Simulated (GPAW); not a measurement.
The system is TiH.

```
Ti H
1.0
    -0.01347    2.09237    2.12140
     2.07482   -0.08956    2.19748
     1.94691    2.04054    0.03836
Ti H
1 1
Cartesian
  -0.0032 2.0902 2.1146
  1.9939 2.0239 2.1854
```

The cell comes from a database or a generator and needn't be the stable form of this composition.

The cell isn't the ideal one: cell sheared at random, sigma 0.03, atoms nudged by 0.01 Å.

Base run:

```yaml
Program: GPAW 26.7.0
Functional: rSCAN
Dispersion: D3(BJ)
Potentials_or_basis: GPAW PAW data sets (gpaw-data 1.2.1)
Cutoff: 600 eV
Basis: pw
k_mesh: 11 × 10 × 11
Occupations: fermi-dirac, width 0.05 eV
Spin: no spin polarisation
```

Its results: band gap on the k mesh none (metal or under the smearing width); pressure -4.7 GPa; largest force 0.111 eV/Å.

The run is repeated on the same cell with these changes: functional from rSCAN to r2SCAN; dispersion from D3(BJ) to D4. What comes out?

Band gap on the k mesh none (metal or under the smearing width); pressure -0.8 GPa; largest force 0.114 eV/Å.

Several settings changed at once, so the effect can't be laid on one alone.

Caveats: the PAW data sets were made with another functional, which shifts forces and pressure a little; pairwise dispersion overbinds metals, which lowers pressure and volume.

Not every run made on this cell is shown here.

Wall times with 2 atoms in the input: r2SCAN+D4 single point, 5 min; rSCAN+D3(BJ) single point, 5.4 min. They ran on one thread of AMD EPYC 7B13 (Zen 3). Each time covers all that its run computed. The hosts were shared, so the times are rough.
